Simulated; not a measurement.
CaAs2Pd2:

```
Pd As Ca
1.0
    -2.15490    2.15490    5.11336
     2.15490   -2.15490    5.11336
     2.15490    2.15490   -5.11336
Pd As Ca
2 2 1
Cartesian
  2.1549 0.0000 2.5567
  0.0000 2.1549 2.5567
  0.0000 0.0000 6.3432
  0.0000 0.0000 3.8836
  0.0000 0.0000 0.0000
```

The cell is a database's computed one.

- Program: an electronic-structure code
- Task: relaxation of cell and atoms
- Functional: PBEsol
- Dispersion: D4
- Potentials or basis: built-in PAW
- Cutoff: 420 eV (not typed: the program's choice for these potentials)
- k mesh: 9 × 9 × 9
- Occupations: fermi-dirac, width 0.05 eV
- Spin: no spin polarisation

At the start: volume 19.00 Å³/atom.

Question: Where does the relaxation end?

Answer: It ends after 5 steps and the volume is 18.18 Å³/atom (-4.3 %); space group I4/mmm (No. 139, to 0.05 Å).

The path:
```csv
step,energy change (eV),largest force (eV/Å),volume (Å³)
1,0.0000,0.2352,94.98
2,-0.0570,0.1388,90.10
3,-0.0601,0.0091,90.97
4,-0.0601,0.0022,90.89
5,-0.0594,0.0024,90.89
```

Final structure:
```xyz
5
Lattice="-2.1215 2.1215 5.0486 2.1215 -2.1215 5.0486 2.1215 2.1215 -5.0486" Properties=species:S:1:pos:R:3 pbc="T T T"
Pd    2.1215    0.0000    2.5243
Pd    0.0000    2.1215    2.5243
As    0.0000    0.0000    6.2615
As    0.0000    0.0000    3.8356
Ca    0.0000    0.0000    0.0000
```

Caveat: the plane-wave basis is chosen anew once the cell has moved, so the energies of steps on either side of that aren't comparable; the PAW data sets come from PBE, with cores solved anew for the run's functional, which leaves a small shift of forces and pressure.

Timing: the PBEsol+D4 cell relaxation behind this (5 atoms in its input) took 21 s on 2 threads of Intel Xeon 6975P-C (Granite Rapids), with a peak memory of 0.6 GiB. Command: `dft run input.yaml --threads 2 --pin off --max-ram 5632MiB --backend cpu --events-out ev --progress --plain --runs-dir out`. The host was shared, so the time is rough. The program was a development build.
